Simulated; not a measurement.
The calculation used DFT PBE, scalar-relativistic, plane waves, PAW.

Plane waves to 420 eV, a k mesh through Γ of 6×6×6 on the computed 5-atom cell and Gaussian smearing (0.02 eV); no spin polarisation.

Structure with the computed forces (eV/Å) in the last three columns:

```xyz
5
Lattice="3.0691 1.7719 2.5467 -3.0691 1.7719 2.5467 0.0000 -3.5439 2.5467" Properties=species:S:1:pos:R:3:forces:R:3 pbc="T T T" pressure_GPa=16.25
Tl    0.0000    0.0000    0.1525    0.0000    0.0000   -0.3370
I     0.0000    0.0000    3.9136    0.0000    0.0000   -4.9120
O     1.4431    0.7684    4.5982    1.5910    0.9220    1.7500
O    -1.3870    0.8656    4.5982   -1.5940    0.9170    1.7500
O    -0.0561   -1.6340    4.5982    0.0030   -1.8390    1.7500
```

Stress tensor (GPa, compression positive):

```
16.88  0.00  0.00
 0.00 16.88  0.00
 0.00  0.00 14.98
```

Spin–orbit coupling is left out, which can shift energies with elements as heavy as these.

Cost: the PBE single point behind this (5 atoms in its input) took 15 s of wall time on one thread (processor not recorded). The program was a development build.
